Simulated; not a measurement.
# TiOF2: structure and electronic properties

Aim: for TiOF2, find the equilibrium cell, compute bands, density of states and charges and locate the band edges and the effective masses.

Method: DFT r2SCAN, scalar-relativistic, plane waves, PAW.

### Step 1. The starting structure

It takes space group P4/mmm (No. 123, tetragonal). Conventional cell: a = 3.947 Å, b = 3.947 Å, c = 3.698 Å, α = 90.00°, β = 90.00°, γ = 90.00°. Around Ti (site symmetry 4/mmm) lie 2 O at 1.85 Å and 4 F at 1.97 Å. Around O (site symmetry 4/mmm) lie 2 Ti at 1.85 Å. F (site symmetry mmm) is surrounded by 2 Ti at 1.97 Å.

Structure file:

```
CELL_PARAMETERS angstrom
3.94721 0.00000 0.00000
0.00000 3.94721 0.00000
0.00000 0.00000 3.69838
ATOMIC_POSITIONS crystal
Ti 0.00000 0.00000 0.00000
O 0.00000 0.00000 0.50000
F 0.50000 0.00000 0.00000
F 0.00000 0.50000 0.00000
```

Source of the structure: the Materials Project (structure only).

### Step 2. A first look at the start

The input, input.yaml:

```yaml
crystal:
  lattice:
    - [3.947214, 0.0, 0.0]
    - [0.0, 3.947214, 0.0]
    - [0.0, 0.0, 3.698384]
  atoms:
    - { symbol: Ti, position: [0.0, 0.0, 0.0], spin: 1.0 }
    - { symbol: O, position: [0.0, 0.0, 0.5] }
    - { symbol: F, position: [0.5, 0.0, 0.0] }
    - { symbol: F, position: [0.0, 0.5, 0.0] }
basis:
  ecutwfc: 500
kpoints:
  mp_grid: { grid: [4, 4, 6] }
hamiltonian:
  xc: r2scan
scf:
  occupations: { method: gaussian, width: 0.1 }
  lower_state_search: "off"
output:
  forces: true
  stress: true
  eigenvalues: true
  populations: true
magnetization:
  spin_polarized: true
```

Run with:

```sh
$ dft run input.yaml --threads 1 --pin off --max-ram 2560MiB --backend cpu --events-out ev --progress --plain --runs-dir out
```

Output, shortened:

```text
Warning: RAYON_NUM_THREADS=1 ignored (pool sized by the plan → 1); use --threads N
[...]
Pseudopotentials: kind: paw
Pseudopotential: Ti, paw, valence charge 12, recommended cutoff 500 eV (meta_gga), Ti.paw
Pseudopotential: O, paw, valence charge 6, recommended cutoff 500 eV (meta_gga), O.paw
Pseudopotential: F, paw, valence charge 7, recommended cutoff 500 eV (meta_gga), F.paw
Functional definition: r2SCAN
[...]
Crystal: 4 atoms, lattice volume = 57.623 Å³
Basis set: ecut = 500 eV, 1461 PW (Γ), exchange–correlation on 120×120×108 points (64 copies of the dense FFT grid, shifted against one another)
Bands: 21, of which v1, the nominal top of the filled ones, is band 16 counted from 1 (15 counted from 0)
Symmetry: 16 space group operations
Space group: P4/mmm (ITA 123), of the structure as read, at distance tolerance 3.9e-5 Å
[...]
WARN: the starting moments were not kept: the SCF closed with an absolute magnetisation of 3.1e-6 μB, where they sum to 1 μB in size (1 site). That is at most 0.1 of that sum. Measured as dr2_m measures the in/out step, that magnetisation stands 3.5e-12 eV from none, at or under the [...]
Free energy (F): -4697.876147 eV
[...]
E sigma→0 (E₀):  -4697.876147 eV
Fermi energy:    3.320614 eV
[...]
--- Forces (eV/Å), atoms counted from 1 ---
  atom   1  Ti    -0.00000000    -0.00000000     0.00000000
  atom   2  O     -0.00000000     0.00000000     0.00000000
  atom   3  F     -0.00000000    -0.00000000     0.00000000
  atom   4  F      0.00000000     0.00000000     0.00000000
[...]
--- Stress (GPa, compression-positive) ---
       -3.718890       0.000000       0.000000
        0.000000      -3.718890       0.000000
        0.000000       0.000000      -5.431940
  P = ⅓ Tr σ = -4.2899 GPa (-42.899 kbar)
--- Band table (eV; the first three rows and the last of 48) ---
[... band rows left out ...]
[...]
--- Löwdin populations: 4 sites ---
  site symbol       q [e]    m [muB]
     0     Ti     10.3820    -0.0000
     1      O      6.6221     0.0000
     2      F      7.4547    -0.0000
     3      F      7.4547    -0.0000
  spilling = 0.002698 (of n_electrons = 32.000000)
```

Wall time 20 s (1 thread of Arm Neoverse V2, shared host); peak memory 0.45 GiB.

By site:

```csv
atom,Löwdin electrons
Ti1,10.38
O2,6.62
F3,7.45
F4,7.45
```

The probe gives pressure -4.3 GPa, largest force 0.00 eV/Å, gap on this mesh 2.47 eV. By this gap the next run takes a mesh of 8×8×8 and a smearing of 0.02 eV.

### Step 3. Full relaxation

The input, input.yaml:

```yaml
crystal:
  lattice:
    - [3.947214, 0.0, 0.0]
    - [0.0, 3.947214, 0.0]
    - [0.0, 0.0, 3.698384]
  atoms:
    - { symbol: Ti, position: [0.0, 0.0, 0.0] }
    - { symbol: O, position: [0.0, 0.0, 0.5] }
    - { symbol: F, position: [0.5, 0.0, 0.0] }
    - { symbol: F, position: [0.0, 0.5, 0.0] }
basis:
  ecutwfc: 500
kpoints:
  mp_grid: { grid: [8, 8, 8] }
hamiltonian:
  xc: r2scan
scf:
  occupations: { method: gaussian, width: 0.02 }
output:
  forces: true
  stress: true
  eigenvalues: true
relax:
  adjacent_minimum: "off"
  f_tol: 0.005
  max_steps: 80
  cell: { stress_tol: 0.05 }
```

Run with:

```sh
$ dft run input.yaml --threads 1 --pin off --max-ram 2560MiB --backend cpu --events-out ev --progress --plain --runs-dir out
```

Output:

```text
Warning: RAYON_NUM_THREADS=1 ignored (pool sized by the plan → 1); use --threads N
Engine: dft, aarch64-unknown-linux-gnu
Pseudopotentials: kind: paw
Pseudopotential: Ti, paw, valence charge 12, recommended cutoff 500 eV (meta_gga), Ti.paw
Pseudopotential: O, paw, valence charge 6, recommended cutoff 500 eV (meta_gga), O.paw
Pseudopotential: F, paw, valence charge 7, recommended cutoff 500 eV (meta_gga), F.paw
Functional definition: r2SCAN
  parameter k0 = 0.174
  parameter k1 = 0.065
  parameter a1 = 4.9479
  exchange = r2scan_x(k0 = k0, k1 = k1, a1 = a1)
  correlation = r2scan_c
Crystal: 4 atoms, lattice volume = 57.623 Å³
Basis set: ecut = 500 eV, 1461 PW (Γ), exchange–correlation on 120×120×108 points (64 copies of the dense FFT grid, shifted against one another)
Bands: 20, of which v1, the nominal top of the filled ones, is band 16 counted from 1 (15 counted from 0)
Symmetry: 16 space group operations
Space group: P4/mmm (ITA 123), of the structure as read, at distance tolerance 3.9e-5 Å
k-points: 75 of 512
Non-local potential: Ti, projectors of the file, l = 0: 3, l = 1: 2, l = 2: 3, l = 3: 1
Non-local potential: O, projectors of the file, l = 0: 2, l = 1: 2, l = 2: 1
Non-local potential: F, projectors of the file, l = 0: 2, l = 1: 2, l = 2: 1
PAW form: soft (Blöchl's): semilocal exchange-correlation on the pseudo side does not see the compensation charge
PAW frozen core: Ti, regenerated for the run's functional (the file was generated under x = pbe(κ = 0.804, μ = 0.2195149727645171), c = pbe(β = 0.06672455060314922))
PAW frozen core: O, regenerated for the run's functional (the file was generated under x = pbe(κ = 0.804, μ = 0.2195149727645171), c = pbe(β = 0.06672455060314922))
PAW frozen core: F, regenerated for the run's functional (the file was generated under x = pbe(κ = 0.804, μ = 0.2195149727645171), c = pbe(β = 0.06672455060314922))
PAW one-centre angular grid: Ti, 590 points (default); XC on 160 Gauss nodes
PAW one-centre angular grid: O, 302 points (default); XC on 160 Gauss nodes
PAW one-centre angular grid: F, 302 points (default); XC on 160 Gauss nodes
Initial density: superposition of atomic densities (neutral atoms: chi_scale 0, normalization atom), corrected by the library's trained network
Initial wavefunctions: pseudopotential atomic-orbital guess
Functional: x = r2scan, c = r2scan; τ floored in thin density (d = 2e-4 eV/Å³)
SCF iter   1: F=—  HF=-4697.919454 eV  |F-HF|=—  |Δ(HF+E_count)|=         —  Δρ=2.62e-2  dr2=4.85e-1  dr2_τ=1.94e-1  ethr=1.77e-3  ⟨swp⟩=6.3  Hψ=6963  notcnv=0
preconditioner: auto → Resta (q_TF=auto, 2.474 Å⁻¹)  ε∞=4.7  [insulator: Δε(μ)=3.199 eV  Ē_g=12.381 eV  σ=0.020 eV  W_gap=1.00  n_scr=18 (ndim 8)  ℏωp=24.0 eV  f_vac=0.252  D(μ)=0.00/eV (n_scr^D=0)  ε∞_Penn≈4.7]
SCF iter   2: F=—  HF=-4697.896300 eV  |F-HF|=—  |Δ(HF+E_count)|=   2.32e-2  Δρ=1.69e-2  dr2=1.14e-1  dr2_τ=3.24e-2  ethr=1.51e-3  ⟨swp⟩=2.9  Hψ=3349  notcnv=0
SCF iter   3: F=—  HF=-4697.879735 eV  |F-HF|=—  |Δ(HF+E_count)|=   1.66e-2  Δρ=3.87e-3  dr2=7.27e-3  dr2_τ=6.74e-4  ethr=3.55e-4  ⟨swp⟩=2.0  Hψ=2550  notcnv=0
SCF iter   4: F=—  HF=-4697.878899 eV  |F-HF|=—  |Δ(HF+E_count)|=   8.35e-4  Δρ=1.64e-3  dr2=8.23e-4  dr2_τ=1.81e-4  ethr=2.27e-5  ⟨swp⟩=2.0  Hψ=2280  notcnv=0
SCF iter   5: F=—  HF=-4697.878959 eV  |F-HF|=—  |Δ(HF+E_count)|=   5.97e-5  Δρ=4.21e-4  dr2=6.82e-5  dr2_τ=1.16e-5  ethr=2.57e-6  ⟨swp⟩=2.1  Hψ=2541  notcnv=0
SCF iter   6: F=—  HF=-4697.878981 eV  |F-HF|=—  |Δ(HF+E_count)|=   2.23e-5  Δρ=1.24e-4  dr2=1.44e-5  dr2_τ=6.29e-7  ethr=2.13e-7  ⟨swp⟩=2.4  Hψ=2801  notcnv=0
SCF iter   7: F=—  HF=-4697.878983 eV  |F-HF|=—  |Δ(HF+E_count)|=   1.46e-6  Δρ=3.42e-5  dr2=9.33e-7  dr2_τ=3.87e-8  ethr=4.51e-8  ⟨swp⟩=2.4  Hψ=2096  notcnv=0
SCF iter   8: F=-4697.878983 eV  HF=-4697.878983 eV  |F-HF|=8.88e-9  |Δ(HF+E_count)|=   3.89e-7  Δρ=7.89e-6  dr2=5.39e-8  dr2_τ=1.00e-9  ethr=3.13e-10  ⟨swp⟩=2.9  Hψ=5476  notcnv=0
SCF 1 converged in 8 iterations: F = -4697.878983 eV  dr2 = 5.39e-8
relax step   1: F+E_penalty+E_count = -4697.87898314 eV  Δ(F+E_penalty+E_count) = +0.000e0 eV  max|allowed force component| = 1.743e-29 eV/Å  Δτ_max = 0.0000 Å  P = -4.300 GPa  Ω = 57.623 Å³  (8 SCF iters, dr2 threshold 1.00e-7 eV, accepted)
Crystal: 4 atoms, lattice volume = 56.437 Å³
Basis set: ecut = 500 eV, 1421 PW (Γ), exchange–correlation on 120×120×108 points (64 copies of the dense FFT grid, shifted against one another)
Initial density: handed on by an earlier stage of this run
Initial wavefunctions: those handed on with the density
iter 1 solved again at ethr=2.76e-5 eV; its pass at ethr=3.10e-3 eV (dr2=8.84e-3 eV) is discarded
SCF iter   1: F=—  HF=-4697.892758 eV  |F-HF|=—  |Δ(HF+E_count)|=         —  Δρ=3.55e-3  dr2=8.93e-3  dr2_τ=1.36e-2  ethr=2.76e-5  ⟨swp⟩=1.0  Hψ=9215  notcnv=0
preconditioner: auto → Resta (q_TF=auto, 2.482 Å⁻¹)  ε∞=5.1  [insulator: Δε(μ)=2.616 eV  Ē_g=11.904 eV  σ=0.020 eV  W_gap=1.00  n_scr=18 (ndim 8)  ℏωp=24.2 eV  f_vac=0.252  D(μ)=0.00/eV (n_scr^D=0)  ε∞_Penn≈5.1]
SCF iter   2: F=—  HF=-4697.901771 eV  |F-HF|=—  |Δ(HF+E_count)|=   9.01e-3  Δρ=1.71e-3  dr2=1.80e-3  dr2_τ=3.22e-4  ethr=2.76e-5  ⟨swp⟩=2.0  Hψ=2551  notcnv=0
SCF iter   3: F=—  HF=-4697.901495 eV  |F-HF|=—  |Δ(HF+E_count)|=   2.76e-4  Δρ=8.33e-4  dr2=6.56e-4  dr2_τ=3.51e-5  ethr=5.63e-6  ⟨swp⟩=2.0  Hψ=2240  notcnv=0
SCF iter   4: F=—  HF=-4697.901378 eV  |F-HF|=—  |Δ(HF+E_count)|=   1.17e-4  Δρ=5.02e-4  dr2=1.64e-4  dr2_τ=1.39e-5  ethr=2.05e-6  ⟨swp⟩=2.0  Hψ=2183  notcnv=0
SCF iter   5: F=—  HF=-4697.901376 eV  |F-HF|=—  |Δ(HF+E_count)|=   1.97e-6  Δρ=1.65e-4  dr2=2.42e-5  dr2_τ=1.66e-6  ethr=5.11e-7  ⟨swp⟩=2.0  Hψ=1833  notcnv=0
SCF iter   6: F=—  HF=-4697.901397 eV  |F-HF|=—  |Δ(HF+E_count)|=   2.10e-5  Δρ=6.58e-5  dr2=2.74e-6  dr2_τ=1.36e-7  ethr=7.56e-8  ⟨swp⟩=2.7  Hψ=2483  notcnv=0
SCF iter   7: F=-4697.901404 eV  HF=-4697.901404 eV  |F-HF|=3.29e-7  |Δ(HF+E_count)|=   6.63e-6  Δρ=2.08e-5  dr2=2.90e-7  dr2_τ=2.14e-8  ethr=1.25e-9  ⟨swp⟩=3.0  Hψ=5878  notcnv=0
SCF 2 converged in 7 iterations: F = -4697.901404 eV  dr2 = 2.90e-7
relax step   2: F+E_penalty+E_count = -4697.90140400 eV  Δ(F+E_penalty+E_count) = -2.242e-2 eV  max|allowed force component| = 2.071e-30 eV/Å  Δτ_max = 0.0000 Å  P = -1.453 GPa  Ω = 56.437 Å³  energy of the carried Pulay correction = +8.349e-4 eV  (7 SCF iters, dr2 threshold 4.00e-7 eV, accepted)
Crystal: 4 atoms, lattice volume = 55.810 Å³
Basis set: ecut = 500 eV, 1405 PW (Γ), exchange–correlation on 120×120×108 points (64 copies of the dense FFT grid, shifted against one another)
iter 1 solved again at ethr=7.57e-6 eV; its pass at ethr=3.10e-3 eV (dr2=2.42e-3 eV) is discarded
SCF iter   1: F=—  HF=-4697.901847 eV  |F-HF|=—  |Δ(HF+E_count)|=         —  Δρ=1.65e-3  dr2=2.12e-3  dr2_τ=3.90e-3  ethr=7.57e-6  ⟨swp⟩=2.1  Hψ=9056  notcnv=0
preconditioner: auto → Resta (q_TF=auto, 2.487 Å⁻¹)  ε∞=5.1  [insulator: Δε(μ)=2.609 eV  Ē_g=12.013 eV  σ=0.020 eV  W_gap=1.00  n_scr=18 (ndim 8)  ℏωp=24.4 eV  f_vac=0.251  D(μ)=0.00/eV (n_scr^D=0)  ε∞_Penn≈5.1]
SCF iter   2: F=—  HF=-4697.904705 eV  |F-HF|=—  |Δ(HF+E_count)|=   2.86e-3  Δρ=8.32e-4  dr2=4.49e-4  dr2_τ=6.48e-5  ethr=6.62e-6  ⟨swp⟩=2.0  Hψ=2575  notcnv=0
SCF iter   3: F=—  HF=-4697.904633 eV  |F-HF|=—  |Δ(HF+E_count)|=   7.20e-5  Δρ=4.13e-4  dr2=1.75e-4  dr2_τ=7.93e-6  ethr=1.40e-6  ⟨swp⟩=2.2  Hψ=2204  notcnv=0
SCF iter   4: F=—  HF=-4697.904611 eV  |F-HF|=—  |Δ(HF+E_count)|=   2.26e-5  Δρ=2.92e-4  dr2=5.08e-5  dr2_τ=4.58e-6  ethr=5.46e-7  ⟨swp⟩=2.0  Hψ=2217  notcnv=0
SCF iter   5: F=—  HF=-4697.904611 eV  |F-HF|=—  |Δ(HF+E_count)|=   3.38e-7  Δρ=9.07e-5  dr2=7.12e-6  dr2_τ=5.22e-7  ethr=1.59e-7  ⟨swp⟩=2.2  Hψ=2025  notcnv=0
SCF iter   6: F=—  HF=-4697.904617 eV  |F-HF|=—  |Δ(HF+E_count)|=   6.18e-6  Δρ=3.42e-5  dr2=7.94e-7  dr2_τ=3.68e-8  ethr=2.23e-8  ⟨swp⟩=2.7  Hψ=2433  notcnv=0
SCF iter   7: F=-4697.904619 eV  HF=-4697.904619 eV  |F-HF|=9.64e-8  |Δ(HF+E_count)|=   1.97e-6  Δρ=1.02e-5  dr2=6.87e-8  dr2_τ=5.13e-9  ethr=1.25e-9  ⟨swp⟩=4.2  Hψ=4979  notcnv=0
SCF 3 converged in 7 iterations: F = -4697.904619 eV  dr2 = 6.87e-8
relax step   3: F+E_penalty+E_count = -4697.90461879 eV  Δ(F+E_penalty+E_count) = -3.215e-3 eV  max|allowed force component| = 9.959e-30 eV/Å  Δτ_max = 0.0000 Å  P = +0.081 GPa  Ω = 55.810 Å³  energy of the carried Pulay correction = +1.295e-3 eV  (7 SCF iters, dr2 threshold 4.00e-7 eV, accepted)
Crystal: 4 atoms, lattice volume = 55.836 Å³
iter 1 solved again at ethr=2.57e-8 eV; its pass at ethr=3.10e-3 eV (dr2=8.21e-6 eV) is discarded
SCF iter   1: F=—  HF=-4697.904605 eV  |F-HF|=—  |Δ(HF+E_count)|=         —  Δρ=1.14e-4  dr2=7.68e-6  dr2_τ=8.69e-6  ethr=2.57e-8  ⟨swp⟩=2.1  Hψ=8768  notcnv=0
preconditioner: auto → Resta (q_TF=auto, 2.487 Å⁻¹)  ε∞=5.1  [insulator: Δε(μ)=2.579 eV  Ē_g=12.028 eV  σ=0.020 eV  W_gap=1.00  n_scr=18 (ndim 8)  ℏωp=24.3 eV  f_vac=0.252  D(μ)=0.00/eV (n_scr^D=0)  ε∞_Penn≈5.1]
SCF iter   2: F=—  HF=-4697.904611 eV  |F-HF|=—  |Δ(HF+E_count)|=   6.01e-6  Δρ=5.41e-5  dr2=1.56e-6  dr2_τ=3.54e-7  ethr=2.40e-8  ⟨swp⟩=2.0  Hψ=2250  notcnv=0
SCF iter   3: F=—  HF=-4697.904611 eV  |F-HF|=—  |Δ(HF+E_count)|=   2.22e-7  Δρ=2.31e-5  dr2=3.88e-7  dr2_τ=1.94e-8  ethr=4.87e-9  ⟨swp⟩=2.1  Hψ=1909  notcnv=0
SCF iter   4: F=—  HF=-4697.904610 eV  |F-HF|=—  |Δ(HF+E_count)|=   5.76e-8  Δρ=1.21e-5  dr2=1.22e-7  dr2_τ=5.81e-9  ethr=1.21e-9  ⟨swp⟩=2.4  Hψ=2246  notcnv=0
SCF iter   5: F=-4697.904610 eV  HF=-4697.904610 eV  |F-HF|=2.89e-9  |Δ(HF+E_count)|=   2.49e-8  Δρ=3.57e-6  dr2=1.34e-8  dr2_τ=6.35e-10  ethr=2.35e-10  ⟨swp⟩=4.0  Hψ=4786  notcnv=0
SCF 4 converged in 5 iterations: F = -4697.904610 eV  dr2 = 1.34e-8
relax step   4: F+E_penalty+E_count = -4697.90461047 eV  Δ(F+E_penalty+E_count) = +8.320e-6 eV  max|allowed force component| = 6.400e-29 eV/Å  Δτ_max = 0.0000 Å  P = +0.000 GPa  Ω = 55.836 Å³  energy of the carried Pulay correction = +1.276e-3 eV  (5 SCF iters, dr2 threshold 7.51e-8 eV, accepted)
Initial wavefunctions: pseudopotential atomic-orbital guess (no wavefunctions were taken with the density)
iter 1 solved again at ethr=5.42e-8 eV; its pass at ethr=3.10e-3 eV (dr2=1.73e-5 eV) is discarded
SCF iter   1: F=—  HF=-4697.903199 eV  |F-HF|=—  |Δ(HF+E_count)|=         —  Δρ=1.32e-4  dr2=9.73e-7  dr2_τ=4.09e-6  ethr=5.42e-8  ⟨swp⟩=2.8  Hψ=10432  notcnv=0
preconditioner: auto → Resta (q_TF=auto, 2.487 Å⁻¹)  ε∞=5.1  [insulator: Δε(μ)=2.581 eV  Ē_g=12.028 eV  σ=0.020 eV  W_gap=1.00  n_scr=18 (ndim 8)  ℏωp=24.3 eV  f_vac=0.252  D(μ)=0.00/eV (n_scr^D=0)  ε∞_Penn≈5.1]
SCF iter   2: F=—  HF=-4697.903200 eV  |F-HF|=—  |Δ(HF+E_count)|=   8.69e-7  Δρ=6.75e-5  dr2=2.91e-7  dr2_τ=4.34e-7  ethr=3.04e-9  ⟨swp⟩=2.4  Hψ=2206  notcnv=0
SCF iter   3: F=—  HF=-4697.903200 eV  |F-HF|=—  |Δ(HF+E_count)|=   5.34e-7  Δρ=1.71e-5  dr2=8.07e-8  dr2_τ=1.95e-8  ethr=9.09e-10  ⟨swp⟩=2.0  Hψ=2217  notcnv=0
SCF iter   4: F=—  HF=-4697.903200 eV  |F-HF|=—  |Δ(HF+E_count)|=   4.67e-9  Δρ=3.27e-6  dr2=5.62e-9  dr2_τ=7.78e-10  ethr=2.52e-10  ⟨swp⟩=2.1  Hψ=2091  notcnv=0
SCF iter   5: F=—  HF=-4697.903200 eV  |F-HF|=—  |Δ(HF+E_count)|=  4.49e-10  Δρ=1.29e-6  dr2=1.35e-9  dr2_τ=1.47e-10  ethr=1.76e-11  ⟨swp⟩=2.0  Hψ=2250  notcnv=0
SCF iter   6: F=—  HF=-4697.903200 eV  |F-HF|=—  |Δ(HF+E_count)|=  5.22e-10  Δρ=5.01e-7  dr2=3.64e-10  dr2_τ=7.96e-12  ethr=4.23e-12  ⟨swp⟩=1.6  Hψ=1548  notcnv=0
SCF iter   7: F=-4697.903200 eV  HF=-4697.903200 eV  |F-HF|=4.73e-11  |Δ(HF+E_count)|=  4.36e-10  Δρ=1.34e-7  dr2=2.50e-11  dr2_τ=3.88e-13  ethr=1.00e-12  ⟨swp⟩=3.1  Hψ=5661  notcnv=0
SCF 5 converged in 7 iterations: F = -4697.903200 eV  dr2 = 2.50e-11
relax step   5: F+E_penalty+E_count = -4697.90320027 eV  Δ(F+E_penalty+E_count) = +1.410e-3 eV  max|allowed force component| = 7.967e-29 eV/Å  Δτ_max = 0.0000 Å  P = +0.021 GPa  Ω = 55.836 Å³  stress off target by 3.13e-2 GPa  SCF on the basis re-selected at this cell (its energy is not comparable with the rows above)  (7 SCF iters)
basis re-selected at this cell: Δ(F+E_penalty+E_count) = +1.410e-3 eV, ΔP = +0.021 GPa vs the last step (what re-selecting the basis moved, of the pressure what is left beyond the Pulay correction that the steps carried, after the strain that the cell walked since its last selection, with what the two solves' SCF thresholds leave and, on support functions, any second-order correction that the steps lacked; it is no measure of the basis error at this ecutwfc). This SCF's stress stands 3.13e-2 GPa from its target on what of the cell is left free (relax.cell.stress_tol is 5.00e-2 GPa) and its largest allowed force component is 7.97e-29 eV/Å (relax.f_tol is 5.00e-3 eV/Å): within both
SCF converged after 7 iterations
Free energy (F): -4697.903200 eV
Harris-Foulkes:  -4697.903200 eV  (|F-HF|=4.73e-11)
Internal energy: -4697.903200 eV  (E = F + TS)
E sigma→0 (E₀):  -4697.903200 eV
Fermi energy:    3.689619 eV
--- Per-component energies (eV) ---
  E_band       = -428.697896
  E_kinetic    = 862.523781
  E_local      = -3188.394133  (includes V_loc(G=0)·N_el)
  E_nonlocal   = 194.060710
  E_hartree    = 1245.692434
  E_xc         = -324.901982
  E_vxc        = -471.354042  (∫ρ·V_xc dr)
  E_paw        = -1619.444553  (= ΣΔE_a)
  E_vpaw       = -350.226360  (= ΣTr[D̂ρ^β])
  E_aug_tail   = 0.003224  (compensation charges beyond the density's cutoff)
  E_vtau       = 33.303835  (kinetic-family band-sum trace: ∫τ·v_τ [+ j·A + Jᵃ·Aᵃ] dr)
  E_ewald      = -1867.094500
  E_core_change = -0.348181  (= ΣΔE_core)
  E_smearing   = -0.000000  (= −TS)
  E_closure    = 0.000000  (closes the sum)
  Σ components = -4697.903200   (vs F -4697.903200, Δ=0.00e0)
--- Forces (eV/Å), atoms counted from 1 ---
  atom   1  Ti     0.00000000     0.00000000     0.00000000
  atom   2  O      0.00000000     0.00000000     0.00000000
  atom   3  F      0.00000000    -0.00000000     0.00000000
  atom   4  F     -0.00000000    -0.00000000     0.00000000
  max |Σ_I F_I| component: 7.73e-29 eV/Å
--- Stress (GPa, compression-positive) ---
        0.015834       0.000000       0.000000
        0.000000       0.015834       0.000000
        0.000000       0.000000       0.031296
  P = ⅓ Tr σ = 0.0210 GPa (0.210 kbar)
--- Band table (eV; the first three rows and the last of 75) ---
  k-point 0: bands = ["-56.4347", "-31.6737", "-31.6737", "-31.4216", "-21.4077", "-21.1311", "-14.5594", "-2.1463", "-2.1463", "-1.1917", "-0.6577", "-0.6577", "-0.5138", "2.3372", "2.3958", "2.3958", "4.9802", "5.2003", "5.2003", "6.4267"]
  k-point 1: bands = ["-56.4343", "-31.6729", "-31.6729", "-31.4422", "-21.4038", "-21.1293", "-14.4041", "-2.1286", "-2.1286", "-1.2490", "-0.6548", "-0.6548", "-0.5454", "1.5862", "2.0315", "2.0315", "4.9867", "5.6757", "5.6757", "6.4295"]
  k-point 2: bands = ["-56.4333", "-31.6709", "-31.6709", "-31.4911", "-21.3945", "-21.1249", "-14.0067", "-2.0819", "-2.0819", "-1.4004", "-0.6481", "-0.6481", "-0.6207", "0.1640", "1.3942", "1.3942", "5.0022", "6.4361", "6.5929", "6.5929"]
  k-point 74: bands = ["-56.4276", "-31.8080", "-31.8080", "-31.5535", "-20.7102", "-20.7102", "-13.3123", "-3.6651", "-3.6172", "-2.5705", "-2.1137", "-2.1137", "-1.8486", "-0.0211", "2.0617", "2.0617", "6.5660", "7.8804", "7.8804", "9.5153"]
--- Relaxed structure (4 steps of the walk, 4 accepted, 1 SCFs on fresh bases) ---
  F+E_penalty+E_count = -4697.90320027 eV   max|allowed force component| = 7.967e-29 eV/Å   (the final SCF, on the basis selected at the relaxed cell)
  cell:  # Å, volume = 55.8358 Å³
    - [3.9039569845521997, -3.936377175401928e-34, 0.0]
    - [-3.936377175401928e-34, 3.9039569845521997, 0.0]
    - [0.0, 0.0, 3.663554942687543]
  atoms:
    - { symbol: Ti, position: [8.561852128144249e-38, -1.6006940935226202e-38, 0.0] }
    - { symbol: O, position: [6.24642950914176e-37, 5.546591161276058e-38, 0.5] }
    - { symbol: F, position: [0.5000000000000001, 6.328325486026509e-39, 0.0] }
    - { symbol: F, position: [-8.197042776597216e-37, 0.5000000000000001, 0.0] }
```

Run time: 53 s. Hardware: 1 thread of Arm Neoverse V2, shared host; peak memory 0.5 GiB.

The steps of the relaxation:

| step | E - E(step 1) (eV/cell) | largest force component (eV/Å) | pressure (GPa) | volume (Å³) |
| --- | --- | --- | --- | --- |
| 1 | 0.0000 | 0.0000 | -4.30 | 57.62 |
| 2 | -0.0224 | 0.0000 | -1.45 | 56.44 |
| 3 | -0.0256 | 0.0000 | 0.08 | 55.81 |
| 4 | -0.0256 | 0.0000 | 0.00 | 55.84 |
| 5 | -0.0242 | 0.0000 | 0.02 | 55.84 |

Step 1 is the start. Step 5 repeats the geometry before it on a plane-wave basis chosen anew for that cell, so its energy need not be comparable with the rows above.

|  | before | after | change |
| --- | --- | --- | --- |
| a (Å) | 3.947 | 3.904 | -1.1 % |
| b (Å) | 3.947 | 3.904 | -1.1 % |
| c (Å) | 3.698 | 3.664 | -0.9 % |
| volume (Å³/atom) | 14.41 | 13.96 | -3.1 % |
| shortest distance (Å) | 1.849 | 1.832 | -0.9 % |
| space group (0.01 Å) | P4/mmm | P4/mmm | same |

Forces and stress were held to the start's 16 operations: a distortion of lower symmetry was not tested.

[end of part 1 of 4]
